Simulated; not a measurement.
# Calculated gradients around a point defect for SrBr2 with iodine replacing Br

Defect: iodine replacing Br, neutral cell, 30 atoms; a cell of SrBr2 (space group P4/n) built from a computed structure from the Materials Project (it need not be an observed phase), with all atoms left at the host's positions.

```xyz
30
Lattice="11.6646 0.0000 0.0000 0.0000 11.6646 0.0000 0.0000 0.0000 7.1975" Properties=species:S:1:pos:R:3 pbc="T T T"
Sr    3.9126    4.1342    1.8130
Sr    9.9665    1.9197    1.8130
Sr    1.6981    9.7449    1.8130
Sr    7.7520    7.5304    1.8130
Sr    5.8323    0.0000    2.5136
Sr    0.0000    5.8323    4.6839
Sr    4.1342    7.7520    5.3845
Sr    7.5304    3.9126    5.3845
Sr    9.7449    9.9665    5.3845
Sr    1.9197    1.6981    5.3845
Br    5.8323    5.8323    0.0000
Br    0.0000    0.0000    0.0000
Br    3.3842    1.1381    0.8888
Br    4.6942    9.2165    0.8888
Br    6.9704    2.4481    0.8888
Br    8.2804   10.5265    0.8888
I     9.2452    4.7950    2.8998
Br   10.6273    8.2517    2.8998
Br    1.0373    3.4129    2.8998
Br    2.4194    6.8696    2.8998
Br    5.8323    5.8323    3.5987
Br    0.0000    0.0000    3.5987
Br    3.4129   10.6273    4.2976
Br    4.7950    2.4194    4.2976
Br    6.8696    9.2452    4.2976
Br    8.2517    1.0373    4.2976
Br    9.2165    6.9704    6.3087
Br   10.5265    3.3842    6.3087
Br    1.1381    8.2804    6.3087
Br    2.4481    4.6942    6.3087
```

Sites (sets of like atoms) are named by element and the number of their first atom in this list.

The defect sits at fractional position (0.7926, 0.4111, 0.4029).

The numbers come from a DFT calculation (PBE, plane waves and PAW, scalar-relativistic, 420 eV cutoff, Γ-centred 2×2×3 k-points, Fermi–Dirac smearing 0.01 eV).

Conventions: |V_zz| ≥ |V_yy| ≥ |V_xx|, η = (V_xx − V_yy)/V_zz, C_Q = eQV_zz/h.

Moments used: Q(127I) = -688.2 mb; Q(87Sr) = 305.0 mb; Q(79Br) = 308.7 mb.

**Question.** List the sites by distance from the defect with their parameters.

**Answer.** The run is not spin-polarised.

```csv
site,atoms alike,distance (Å),V_zz (10²¹ V/m²),η,C_Q (MHz)
I,1,0.00,-7.22,0.66,120
Sr8,1,3.15,4.16,0.14,30.7
Sr2,1,3.16,3.63,0.49,26.7
Sr6,1,3.18,1.42,0.78,10.4
Sr4,1,3.30,3.18,0.32,23.4
Br21,1,3.63,-1.29,0.24,-9.63
Br19,1,3.72,-4.61,0.72,-34.4
Br18,1,3.72,-4.66,0.75,-34.8
Br15,1,3.84,-10.23,0.31,-76.4
Br28,1,3.91,-10.14,0.32,-75.7
Br27,1,4.04,-10.19,0.30,-76.1
Br26,1,4.13,-4.57,0.79,-34.1
Sr3,1,6.53,3.69,0.26,27.2
Br23,1,8.37,-4.61,0.77,-34.4
```

The nearest sites are listed, then the nearest (where missing) and the farthest of each element: 14 of 30 sites, with |V_zz| up to 10.29 on the others.

In the pure host the sites of Br and Sr aren't cubic and carry a gradient already, which isn't given here, so their values aren't the defect's effect alone.

The impurity has 4 Sr at 3.15–3.30 Å.

The defect repeats with the cell of 30 atoms, so it feels its images. Br28, Br27 and Br23 lie about as near to a second image as to the first, so V_zz and η there (zeros too) aren't those beside a lone defect. Without spin–orbit coupling the gradients at and beside I can be off by some per cent, at some sites by more. The neighbours have not yet relaxed around the defect (largest force 0.53 eV/Å), and relaxing can change the values around it severalfold.

The run took 5.4 min of wall time (4.3 min of CPU time) and 1.7 GiB at its peak, on 1 thread of Intel Xeon Processor @ 2.50GHz (Skylake/Cascade Lake) (x86_64; 62 cores open to the job, memory cap 3.0 GiB, no GPU), a shared host with a load of 0.9 a core.
